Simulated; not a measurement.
# Ta2Cd2O7 — field gradients at the nuclei

The cell is an entry of the Crystallography Open Database (COD), ions relaxed with PBE at fixed cell.

Space group Fd-3m:1 (No. 227); a = 10.3800 Å.

```
site  Wyckoff  site symmetry       x       y       z
  Ta      16d           .-3m  0.1250  0.1250  0.6250
  Cd      16c           .-3m  0.6250  0.6250  0.1250
  O9       8a           -43m  0.5000  0.5000  0.0000
 O11      48f           2.mm  0.1938  0.5000  0.0000
```

One atom of each set is listed; the run and its k-mesh use a cell of 22 atoms with edges of 7.34, 7.34, 7.34 Å.

All values are calculated (DFT, PBE, plane waves and PAW, scalar-relativistic, 420 eV cutoff, Γ-centred 4×4×4 k-points, Fermi–Dirac smearing 0.01 eV), not measured.

Conventions: |V_zz| ≥ |V_yy| ≥ |V_xx|, η = (V_xx − V_yy)/V_zz, C_Q = eQV_zz/h.

Ta-181: I = 7/2, Q = 3170 mb; ¹⁷O: I = 5/2, Q = -25.58 mb. Q values from Pyykkö, Mol. Phys. 116, 1328 (2018).

Q: Give the quadrupolar parameters of the distinct sites.

A: 

```tsv
site	atoms	first shell	V_zz (10²¹ V/m²)	η	C_Q (MHz)
Ta	4	6 O at 1.97 Å	9.48	0.00	726
Cd	4	8 O at 2.25–2.63 Å	-14.72	0.00	–
O9	2	4 Cd at 2.25 Å	0.00	–	0
O11	12	2 Ta at 1.97 Å, angle 137°; also 2 Cd at 2.63 Å	0.59	0.81	-0.363
```

An axis of threefold or higher order runs through Ta and Cd, so V_zz lies along it and η is zero. O9 sits on a cubic site, where every gradient vanishes.

Cd has no stable isotope with a ground-state quadrupole moment in the table, so no C_Q is given.

At this cell the PBE pressure is 6 GPa, so with PBE the cell would grow if it were relaxed. Without spin–orbit coupling the gradients at and beside Ta can be off by some per cent, at some sites by more. With these PAW files V_zz is typically within 2 to 3 % of all-electron values, but misses above 10 % occur on Ta.

The relaxation (4 steps) took 37 s of wall time (2.2 min of CPU time) and 1.2 GiB at its peak, on 4 threads of Arm Neoverse N1 (aarch64; 36 cores open to the job, memory cap 8.0 GiB, no GPU), a shared host with a load of 0.8 a core.
